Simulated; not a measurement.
# H7N2F: a single-point run

The task is a single point on H7N2F that gives the gradients at the nuclei.

Program: an electronic-structure code. Level of theory: DFT, PBE, plane-wave PAW, default files, scalar-relativistic. These are calculated values, not measurements.

### 1 The starting structure

It takes space group Pca2_1 (No. 29, orthorhombic). Conventional cell: a = 8.048 Å, b = 5.630 Å, c = 7.368 Å, α = 90.00°, β = 90.00°, γ = 90.00°. H (site symmetry 1) is surrounded by 1 N at 1.07 Å. H (site symmetry 1) has 1 N at 1.04 Å as nearest neighbours. H (site symmetry 1) has 1 N at 1.02 Å as nearest neighbours. Around N (site symmetry 1) lie 4 H at 1.04 to 1.07 Å. Only part of the 10 independent sites is listed.

Structure file:

```cif
data_structure
_symmetry_space_group_name_H-M 'P 1'
_symmetry_Int_Tables_number 1
_cell_length_a 8.0484
_cell_length_b 5.6297
_cell_length_c 7.3677
_cell_angle_alpha 90.000
_cell_angle_beta 90.000
_cell_angle_gamma 90.000
_cell_volume 333.83
loop_
_atom_site_label
_atom_site_type_symbol
_atom_site_fract_x
_atom_site_fract_y
_atom_site_fract_z
_atom_site_occupancy
H1 H 0.72531 0.78850 0.02829 1
H2 H 0.27469 0.21150 0.52829 1
H3 H 0.77469 0.78850 0.52829 1
H4 H 0.22531 0.21150 0.02829 1
H5 H 0.74558 0.04598 0.14943 1
H6 H 0.25442 0.95402 0.64943 1
H7 H 0.75442 0.04598 0.64943 1
H8 H 0.24558 0.95402 0.14943 1
H9 H 0.63095 0.04440 0.95671 1
H10 H 0.36905 0.95560 0.45671 1
H11 H 0.86905 0.04440 0.45671 1
H12 H 0.13095 0.95560 0.95671 1
H13 H 0.55901 0.90101 0.14622 1
H14 H 0.44099 0.09899 0.64622 1
H15 H 0.94099 0.90101 0.64622 1
H16 H 0.05901 0.09899 0.14622 1
H17 H 0.62979 0.43277 0.56180 1
H18 H 0.37021 0.56723 0.06180 1
H19 H 0.87021 0.43277 0.06180 1
H20 H 0.12979 0.56723 0.56180 1
H21 H 0.73588 0.43151 0.37164 1
H22 H 0.26412 0.56849 0.87164 1
H23 H 0.76412 0.43151 0.87164 1
H24 H 0.23588 0.56849 0.37164 1
H25 H 0.56357 0.59186 0.38692 1
H26 H 0.43643 0.40814 0.88692 1
H27 H 0.93643 0.59186 0.88692 1
H28 H 0.06357 0.40814 0.38692 1
N1 N 0.66367 0.94661 0.07107 1
N2 N 0.33633 0.05339 0.57107 1
N3 N 0.83633 0.94661 0.57107 1
N4 N 0.16367 0.05339 0.07107 1
N5 N 0.66661 0.53648 0.45554 1
N6 N 0.33339 0.46352 0.95554 1
N7 N 0.83339 0.53648 0.95554 1
N8 N 0.16661 0.46352 0.45554 1
F1 F 0.60589 0.19695 0.76259 1
F2 F 0.39411 0.80305 0.26259 1
F3 F 0.89411 0.19695 0.26259 1
F4 F 0.10589 0.80305 0.76259 1
```

### 2 Running it

input.yaml reads:

```yaml
crystal:
  lattice:
    - [8.04838318, 0.0, 0.0]
    - [0.0, 5.62965244, 0.0]
    - [0.0, 0.0, 7.36769889]
  atoms:
    - { symbol: H, position: [0.72531324, 0.78850117, 0.02829185] }
    - { symbol: H, position: [0.27468676, 0.21149883, 0.52829185] }
    - { symbol: H, position: [0.77468676, 0.78850117, 0.52829185] }
    - { symbol: H, position: [0.22531324, 0.21149883, 0.02829185] }
    - { symbol: H, position: [0.74558209, 0.04597635, 0.14942717] }
    - { symbol: H, position: [0.25441791, 0.95402365, 0.64942717] }
    - { symbol: H, position: [0.75441791, 0.04597635, 0.64942717] }
    - { symbol: H, position: [0.24558209, 0.95402365, 0.14942717] }
    - { symbol: H, position: [0.63095034, 0.04439634, 0.95670578] }
    - { symbol: H, position: [0.36904966, 0.95560366, 0.45670578] }
    - { symbol: H, position: [0.86904966, 0.04439634, 0.45670578] }
    - { symbol: H, position: [0.13095034, 0.95560366, 0.95670578] }
    - { symbol: H, position: [0.5590058, 0.90101091, 0.14622438] }
    - { symbol: H, position: [0.4409942, 0.09898909, 0.64622438] }
    - { symbol: H, position: [0.9409942, 0.90101091, 0.64622438] }
    - { symbol: H, position: [0.0590058, 0.09898909, 0.14622438] }
    - { symbol: H, position: [0.62979324, 0.43277008, 0.56179594] }
    - { symbol: H, position: [0.37020676, 0.56722992, 0.06179594] }
    - { symbol: H, position: [0.87020676, 0.43277008, 0.06179594] }
    - { symbol: H, position: [0.12979324, 0.56722992, 0.56179594] }
    - { symbol: H, position: [0.73587691, 0.43151389, 0.37164347] }
    - { symbol: H, position: [0.26412309, 0.56848611, 0.87164347] }
    - { symbol: H, position: [0.76412309, 0.43151389, 0.87164347] }
    - { symbol: H, position: [0.23587691, 0.56848611, 0.37164347] }
    - { symbol: H, position: [0.56356576, 0.59185757, 0.38691703] }
    - { symbol: H, position: [0.43643424, 0.40814243, 0.88691703] }
    - { symbol: H, position: [0.93643424, 0.59185757, 0.88691703] }
    - { symbol: H, position: [0.06356576, 0.40814243, 0.38691703] }
    - { symbol: "N", position: [0.66366839, 0.94660827, 0.071069] }
    - { symbol: "N", position: [0.33633161, 0.05339173, 0.571069] }
    - { symbol: "N", position: [0.83633161, 0.94660827, 0.571069] }
    - { symbol: "N", position: [0.16366839, 0.05339173, 0.071069] }
    - { symbol: "N", position: [0.66661027, 0.53647709, 0.45553578] }
    - { symbol: "N", position: [0.33338973, 0.46352291, 0.95553578] }
    - { symbol: "N", position: [0.83338973, 0.53647709, 0.95553578] }
    - { symbol: "N", position: [0.16661027, 0.46352291, 0.45553578] }
    - { symbol: F, position: [0.60588742, 0.19694785, 0.7625906] }
    - { symbol: F, position: [0.39411258, 0.80305215, 0.2625906] }
    - { symbol: F, position: [0.89411258, 0.19694785, 0.2625906] }
    - { symbol: F, position: [0.10588742, 0.80305215, 0.7625906] }
kpoints:
  mp_grid: { grid: [3, 4, 3] }
scf:
  occupations: { method: fermi_dirac, width: 0.02 }
  max_iter: 75
hamiltonian:
  xc: pbe
  pseudopotentials: { kind: paw }
output:
  forces: true
  stress: true
  populations: true
  efg:
    quadrupole_moments_barn: { H: 0.00285783, "N": 0.02044 }
    contact_densities: true
basis:
  ecutrho_ratio: 1
```

Run with:

```bash
> dft run input.yaml --threads 1 --pin off --max-ram 2560MiB --backend cpu --events-out ev --progress --plain --runs-dir out
```

**Question.** How will this run end, and is anything wrong with its input?

This run ends as converged, with warnings (cutoff below recommended). Its log warns: «basis.ecutrho_ratio = 1 (ecutrho = 420 eV) is below the records' recommended 1680 eV»

The suspect setting: basis.ecutrho_ratio is 1. The density grid can't hold the products of the orbitals.

The test: delete basis.ecutrho_ratio (the default then holds).

Time and hardware: of two timed runs behind this (inputs of 40 atoms), the shorter needed 53 s of wall time and the longer 55 s, on one thread of Arm Neoverse V1. The hosts were shared, so the times are rough. The program was a development build.
